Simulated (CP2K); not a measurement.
ZrO2:

```
CELL_PARAMETERS angstrom
5.26000 0.00000 0.00000
0.00000 5.06800 0.00000
0.00000 0.00000 5.07700
ATOMIC_POSITIONS crystal
Zr 0.53000 0.73300 0.25000
Zr 0.47000 0.26700 0.75000
Zr 0.03000 0.26700 0.25000
Zr 0.97000 0.73300 0.75000
O 0.72900 0.46300 0.50000
O 0.27100 0.53700 0.00000
O 0.22900 0.53700 0.50000
O 0.77100 0.46300 0.00000
O 0.86100 0.93200 0.39400
O 0.13900 0.06800 0.89400
O 0.36100 0.06800 0.39400
O 0.63900 0.93200 0.89400
```

Measurements of this composition are mostly on another form, of space group No. 14.

Base run:

- Program: CP2K 2026.2
- Functional: PBE
- Potentials or basis: POTENTIAL_UZH Zr GTH-PBE-q12, O GTH-PBE-q6; ccGRB-D basis
- Density cutoff: 9524 eV
- k mesh: 4 × 4 × 4
- Occupations: fermi-dirac, width 0.05 eV
- Spin: no spin polarisation

Its results: band gap on the k mesh 3.89 eV, indirect (least direct gap 4.03 eV); pressure 9.8 GPa; largest force 0.267 eV/Å.

Problem. The run is repeated on the same cell with these changes: potentials or basis from POTENTIAL_UZH Zr GTH-PBE-q12, O GTH-PBE-q6; ccGRB-D basis to POTENTIAL_UZH Zr GTH-PBE-q12, O GTH-PBE-q6; DZVP-MOLOPT-PBE-GTH basis; basis sets from Zr ccGRB-D-q12, O ccGRB-D-q6 to Zr DZVP-MOLOPT-PBE-GTH-q12, O DZVP-MOLOPT-PBE-GTH-q6. What comes out?

Solution. Band gap on the k mesh 3.88 eV, indirect (least direct gap 4.01 eV); pressure 8.7 GPa; largest force 0.274 eV/Å.

Caveats: the basis of atomic orbitals isn't converged, which shifts pressures, moduli and gaps.

Time and hardware: of two timed runs behind this (PBE band structure; inputs of 12 atoms), the shorter took 71 s of wall time and the longer 2.4 min, on one thread of Arm Neoverse V1. Launch command: `OMP_NUM_THREADS=1 cp2k.psmp -i zro2_bands.inp -o zro2_bands.out`. The hosts were shared with other jobs.
